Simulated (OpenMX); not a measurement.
Ga2Cu:

```
Ga Cu
1.0
     2.83000    0.00000    0.00000
     0.00000    2.83000    0.00000
     0.00000    0.00000    5.83900
Ga Cu
2 1
Direct
  0.50000 0.50000 0.70500
  0.50000 0.50000 0.29500
  0.00000 0.00000 0.00000
```

| Property | Result |
| --- | --- |
| Program | OpenMX 3.8.5 |
| Task | single point |
| Functional | PBE |
| Potentials or basis | OpenMX 2013 PBE set, Ga7.0-s3p2d2, Cu6.0H-s3p2d2, grid cutoff 500 Ry |
| k mesh | 9 × 9 × 5 |
| Occupations | fermi-dirac, width 0.05 eV |
| Spin | no spin polarisation |

On this cell: pressure 3.6 GPa; largest force 1.071 eV/Å; band gap on the k mesh none (metal or under the smearing width).

The same run follows on a disturbed copy (atoms moved at random, drawn with an rms of 0.05 Å):

```
CELL_PARAMETERS angstrom
2.83000 0.00000 0.00000
0.00000 2.83000 0.00000
0.00000 0.00000 5.83900
ATOMIC_POSITIONS crystal
Ga 0.50255 0.49491 0.70739
Ga 0.51558 0.50447 0.29534
Cu 0.98466 0.98932 0.99614
```

**Question.** What does the disturbed cell give?

**Answer.** The energy (extrapolated to zero smearing) moves by +0.1 meV/atom; pressure 3.6 GPa; largest force 1.054 eV/Å; band gap on the k mesh none (metal or under the smearing width).

Forces on the atoms (eV/Å):
```
Ga  -0.102 -0.043  0.874
Ga  -0.113 -0.050 -1.047
Cu   0.209  0.091  0.143
```

Caveats: the basis of atomic orbitals isn't converged, which shifts pressures, moduli and gaps; forces of over 1 eV/Å show positions far from the minimum, so gaps and moduli don't describe the material at rest (some runs).

Of two timed runs behind this (PBE single point; inputs of 3 atoms), the shorter took 2.4 min of wall time and the longer 2.5 min, on one thread of Arm Neoverse V2. Launch command: `openmx Ga2Cu.dat -nt 1 > Ga2Cu.std`. The hosts were shared, so the times are rough.
